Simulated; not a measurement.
# Settings compared: LaRh2

Launch command:

```bash
dft run input.yaml --threads 1 --pin off --max-ram 2560MiB --backend cpu --events-out ev --progress --plain --runs-dir out
```

The input file (plane waves):

```yaml
crystal:
  lattice:
    - [0.0, 3.81011191, 3.81011191]
    - [3.81011191, 0.0, 3.81011191]
    - [3.81011191, 3.81011191, 0.0]
  atoms:
    - { symbol: Rh, position: [0.625, 0.625, 0.625] }
    - { symbol: Rh, position: [0.125, 0.625, 0.625] }
    - { symbol: Rh, position: [0.625, 0.625, 0.125] }
    - { symbol: Rh, position: [0.625, 0.125, 0.625] }
    - { symbol: La, position: [0.0, 0.0, 0.0] }
    - { symbol: La, position: [0.25, 0.25, 0.25] }
  symmetry: { tolerance: 0.0003 }
kpoints:
  mp_grid: { grid: [4, 4, 4], shift: [0, 0, 0] }
magnetization:
  spin_polarized: false
scf:
  occupations: { method: fermi_dirac }
hamiltonian:
  pseudopotentials: { kind: paw }
  xc: r2scan
basis:
  ecutwfc: 500
output:
  forces: true
  stress: true
  eigenvalues: true
  write_density: true
  write_potential: true
  elf: true
  volumetric_format: npy
```

Origin of the cell: a database entry, scaled a little.

The smearing width isn't typed, so it takes its default of 0.1 eV.

Output of this run (shortened):

```
Pseudopotentials: kind: paw
Pseudopotential: Rh, paw, valence charge 17, recommended cutoff 500 eV (meta_gga), Rh.paw
Pseudopotential: La, paw, valence charge 11, recommended cutoff 500 eV (meta_gga), La.paw
Functional definition: r2SCAN
  exchange = r2scan_x(k0 = k0, k1 = k1, a1 = a1)
  correlation = r2scan_c
Crystal: 6 atoms, lattice volume = 110.622 Å³
Basis set: ecut = 500 eV, 2741 PW (Γ), exchange–correlation on 160×160×160 points (64 copies of the dense FFT grid, shifted against one another)
Bands: 54, of which v1, the nominal top of the filled ones, is band 45 counted from 1 (44 counted from 0)
Symmetry: 48 space group operations
Space group: Fd-3m (ITA 227), of the structure as read, at distance tolerance 1.4e-3 Å
[… 7 lines left out …]
Initial density: superposition of atomic densities (neutral atoms: chi_scale 0, normalization atom), corrected by the library's trained network
Functional: x = r2scan, c = r2scan; τ floored in thin density (d = 2e-4 eV/Å³)
SCF iter   1: F=—  HF=-38194.635157 eV  Δρ=1.79e-2  dr2=7.30e-1  dr2_τ=6.36e-2
SCF iter   2: F=—  HF=-38194.772570 eV  Δρ=7.70e-3  dr2=8.06e-2  dr2_τ=1.41e-2
SCF iter   3: F=—  HF=-38194.769909 eV  Δρ=3.41e-3  dr2=2.11e-2  dr2_τ=4.90e-4
SCF iter   4: F=—  HF=-38194.767830 eV  Δρ=8.37e-4  dr2=8.19e-4  dr2_τ=4.73e-5
SCF iter   5: F=—  HF=-38194.767969 eV  Δρ=4.40e-4  dr2=5.10e-4  dr2_τ=1.73e-5
SCF iter   6: F=—  HF=-38194.767959 eV  Δρ=3.22e-4  dr2=2.58e-4  dr2_τ=9.30e-6
SCF iter   7: F=—  HF=-38194.767936 eV  Δρ=1.38e-4  dr2=4.38e-5  dr2_τ=2.69e-7
SCF iter   8: F=—  HF=-38194.767938 eV  Δρ=2.12e-5  dr2=1.14e-6  dr2_τ=5.61e-9
SCF iter   9: F=-38194.767938 eV  HF=-38194.767938 eV  Δρ=2.37e-6  dr2=1.56e-8  dr2_τ=1.14e-10
SCF 1 converged in 9 iterations: F = -38194.767938 eV  dr2 = 1.56e-8
SCF converged after 9 iterations
Free energy (F): -38194.767938 eV
Harris-Foulkes:  -38194.767938 eV  (|F-HF|=1.09e-8)
Internal energy: -38194.638355 eV  (E = F + TS)
E sigma→0 (E₀):  -38194.703146 eV
Entropy (-TS):   -0.129584 eV (-21.597 meV/atom)
Fermi energy:    18.395713 eV
--- Per-component energies (eV) ---
  E_band       = -556.198027
  E_kinetic    = 2689.488830
  E_local      = -8973.849270  (includes V_loc(G=0)·N_el)
  E_nonlocal   = 1616.182324
  E_hartree    = 3412.314842
  E_xc         = -1135.817932
  E_vxc        = -1584.759534  (∫ρ·V_xc dr)
  E_paw        = -25296.194260  (= ΣΔE_a)
  E_vpaw       = -1230.540849  (= ΣTr[D̂ρ^β])
  E_aug_tail   = 0.002684  (compensation charges beyond the density's cutoff)
  E_vtau       = 102.637019  (kinetic-family band-sum trace: ∫τ·v_τ [+ j·A + Jᵃ·Aᵃ] dr)
  E_ewald      = -10505.422759
  E_core_change = -1.342813  (= ΣΔE_core)
  E_smearing   = -0.129584  (= −TS)
  Σ components = -38194.767938   (vs F -38194.767938, Δ=0.00e0)
--- Forces (eV/Å), atoms counted from 1 ---
  atom   1  Rh     0.000000    -0.000000    -0.000000
  atom   2  Rh     0.000000    -0.000000    -0.000000
  atom   3  Rh     0.000000    -0.000000     0.000000
  atom   4  Rh     0.000000    -0.000000    -0.000000
  atom   5  La    -0.000000     0.000000     0.000000
  atom   6  La     0.000000     0.000000     0.000000
  max |Σ_I F_I| component: 1.73e-18 eV/Å
--- Stress (GPa, compression-positive) ---
        2.153957       0.000000       0.000000
       -0.000000       2.153957      -0.000000
       -0.000000       0.000000       2.153957
  P = ⅓ Tr σ = 2.1540 GPa (21.540 kbar)
```

The same input was run again with these changes:

1. `hamiltonian.pseudopotentials` { kind: paw } → { kind: nc, accuracy: standard }
2. `scf.initial_density.chi_scale` default → 0.0
3. `hamiltonian.xc` r2scan → pbesol
4. `total_charge` default → 10; `scf.max_iter` default → 100

```
 run        end  SCF iterations  P (GPa)  max force component (eV/Å)  moment (μB)  ΔE(σ→0) (meV/atom)
base  converged               9     2.15                       0.000            –                   0
   1  converged              10     1.65                       0.000            –                   –
   2  converged               9     2.15                       0.000            –                0.00
   3  converged               7    -2.10                       0.000            –                   –
   4  converged              12        –                       0.000            –                   –
```

Energies are compared only where functional, datasets, charge and starting cell are the same.

Not properties of the system: run 4 (a charge that the system can't hold).

Caveats of the base run: no moments, though an odd count or open d shells may carry them; no spin-orbit coupling, though heavy elements are present; the k mesh is coarse if the cell is a metal.

Run 1: the cutoff lies below the datasets' advice; the norm-conserving files were made for PBE, not for this functional.
Run 4: charged cell with a uniform background, whose pressure depends on convention.

The base run took 10 s on 1 thread of Arm Neoverse V2 (shared host), peak memory 0.67 GiB, from the program's own first density.
